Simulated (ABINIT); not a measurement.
CaF2 (Fluorite):

```xyz
3
Lattice="0.0000 2.7310 2.7310 2.7310 0.0000 2.7310 2.7310 2.7310 0.0000" Properties=species:S:1:pos:R:3 pbc="T T T"
Ca    0.0000    0.0000    0.0000
F     4.0965    4.0965    4.0965
F     1.3655    1.3655    1.3655
```

Base run:

```yaml
Program: ABINIT 10.8.3 (patched build)
Functional: rPW86PBE
Potentials_or_basis: JTH PAW PBE v2.0
Cutoff: 626 eV
k_mesh: 8 × 8 × 8
Occupations: fermi-dirac, width 0.05 eV
Spin: no spin polarisation
```

Its results: band gap on the k mesh 7.16 eV, indirect (least direct gap 7.42 eV); pressure 2.8 GPa.

**Question.** After a change of settings the same cell gave: band gap on the k mesh 7.58 eV, indirect (least direct gap 7.83 eV); pressure 5.1 GPa. Which change was it?
A. functional from rPW86PBE to PBEsol; potentials or basis from JTH PAW PBE v2.0 to PseudoDojo NC SR PBEsol v0.4.1 standard; cutoff from 626 eV to 1143 eV
B. functional from rPW86PBE to revPBE
C. functional from rPW86PBE to PBEsol; potentials or basis from JTH PAW PBE v2.0 to PseudoDojo NC SR PBEsol v0.4 stringent; cutoff from 626 eV to 1143 eV
D. functional from rPW86PBE to PBE; k mesh from 8 × 8 × 8 to 3 × 3 × 3

**Answer.** B.

Caveats: the PAW data sets were made with another functional, which shifts forces and pressure a little.

Cost: 6 timed runs behind this (inputs of 3 atoms) needed 5.9 s to 3 min of wall time each (median 64 s), on one thread of Arm Neoverse V2. For example: PBE single point, 5.9 s; rPW86PBE band structure, 56 s; revPBE band structure, 67 s; PBEsol band structure (2 runs), 2.7 to 3 min each. The times give a sense of scale, and aren't a controlled comparison. The hosts were shared with other jobs, which can slow a run.
